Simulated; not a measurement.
What settings do to one calculation: (0001) superlattice of 2 and 2 atomic planes of wurtzite GaAs and AlAs, in-plane a of GaAs, 4 atoms

unnamed code (PAW, plane waves), atoms fixed. The base input:

```yaml
crystal:
  lattice:
    - [3.988925, 0.000000, 0.000000]
    - [-1.994463, 3.454511, 0.000000]
    - [0.000000, 0.000000, 6.592341]
  atoms:
    - { symbol: Ga, position: [0.342107, 0.666932, 0.996061] }
    - { symbol: Al, position: [0.664704, 0.328450, 0.502295] }
    - { symbol: As, position: [0.336843, 0.662110, 0.382171] }
    - { symbol: As, position: [0.668736, 0.334501, 0.878430] }
kpoints:
  mp_grid: { grid: [4, 4, 2] }
hamiltonian:
  xc: pbesol
scf:
  occupations: { method: fermi_dirac, width: 0.01 }
output:
  forces: true
  eigenvalues: true
  stress: true
  populations: true
```

Command:

```sh
dft run in.yaml --threads 7 --pin off --max-ram 13300MiB --runs-dir r --events-out ev --progress --plain
```

It converged in 7 iterations and 1 s of wall time on 7 threads of a Neoverse-V2 processor, on a host shared with other runs; peak host memory 0.59 GiB; largest force component 0.68 eV/Å, pressure 0.43 GPa. The cutoff was the default, 420 eV. The base isn't a converged reference: it has few k points, and its atoms are unrelaxed. Each run below changes the keys shown and caps the iterations.

```
run                                             changed         ending  iterations  free energy less the base (meV per atom)  rms change of forces (eV/Å)  change of pressure (GPa)  wall time (s, shared host)
  1                           max_iter 6, accuracy high  not converged           –                                         –                            –                         –                           –
  2  dr2_threshold 0.001, n_extra_bands 60, max_iter 80      converged           6                                       0.0                        0.000                      0.00                     1.7 CPU
  3                         ecutwfc 180 eV, max_iter 90      converged           8                                    8281.9                        0.189                      0.24                     0.5 CPU
  4     max_iter 90, k points a 2×2×2 mesh centred on Γ      converged           8                                     532.7                        0.215                      2.79                     0.5 CPU
  5               mixing algorithm broyden, max_iter 70      converged           7                                       0.0                        0.000                      0.00                     0.9 CPU
  6     dispersion rvv10, mixing beta 1.5, max_iter 100        refused           –                                         –                            –                         –                           –
```

Q: Which changes leave the result alone, and which of the same physical model moves the forces most?

A: The forces move by under 0.002 eV/Å in runs 2, 5. Run 4 (max_iter 90, k points a 2×2×2 mesh centred on Γ) moves them most among the runs with the same functional, charge and dispersion term, by 0.215 eV/Å.

Q: Why did some runs give no result?

A: - run 1: did not converge after 6 iterations: dr2 = 2.02e-7 (threshold 1.00e-7), under the density mixer `msr1`, which `scf.mixing.algorithm: auto` chose by the deck's other keys (type `scf.mixing.algorithm: msr1` to keep it);
- run 6: inconsistent input (hamiltonian.dispersion, hamiltonian.xc): `dispersion: rvv10` has no transferable b for PBE exchange — Sabatini et al. (2013) fitted b=6.3 to rPW86, and the PBE refits of Peng & Perdew (2017) are task-dependent (b=6.6 S22 / b=10.0 layered). …
